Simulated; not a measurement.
Crystal: B5W2.

```
W B
1.0
     1.50550    0.86920    6.97667
    -1.50550    0.86920    6.97667
     0.00000   -1.73840    6.97667
W B
2 5
Direct
  0.92500 0.92500 0.92500
  0.07500 0.07500 0.07500
  0.50000 0.50000 0.50000
  0.66700 0.66700 0.66700
  0.33300 0.33300 0.33300
  0.81400 0.81400 0.81400
  0.18600 0.18600 0.18600
```

Base run:

```yaml
Program: an electronic-structure code
Functional: PBE
Potentials_or_basis: built-in PAW
Cutoff: 420 eV
Density_cutoff: 1680 eV
k_mesh: 10 × 10 × 10
Occupations: fermi-dirac, width 0.05 eV
Spin: no spin polarisation
```

Its results: band gap on the k mesh none (metal or under the smearing width); pressure 28.0 GPa; largest force 0.511 eV/Å.

Problem. The run is repeated on the same cell with these changes: functional from PBE to RPBE. What comes out?

Solution. Band gap on the k mesh none (metal or under the smearing width); pressure 32.9 GPa; largest force 0.511 eV/Å.

RPBE binds less tightly than PBE, so the same cell stands under more pressure.

Caveats: the potentials were made for another functional, which shifts forces and pressure (some runs); the pressure on the cell as given is tens of GPa (some runs); the PAW data sets come from PBE, with cores solved anew for the run's functional, which leaves a small shift of forces and pressure (some runs).

Not every run made on this cell is shown here.

Wall times with 7 atoms in the input: PBE band structure, 4.2 s; RPBE band structure, 4.2 s. They ran on 4 threads of Arm Neoverse V2. Launch command: `dft run input.yaml --threads 4 --pin off --max-ram 11264MiB --backend cpu --events-out ev --progress --plain --runs-dir out`. Each time covers all that its run computed. The hosts were shared with other jobs. The program was a development build.
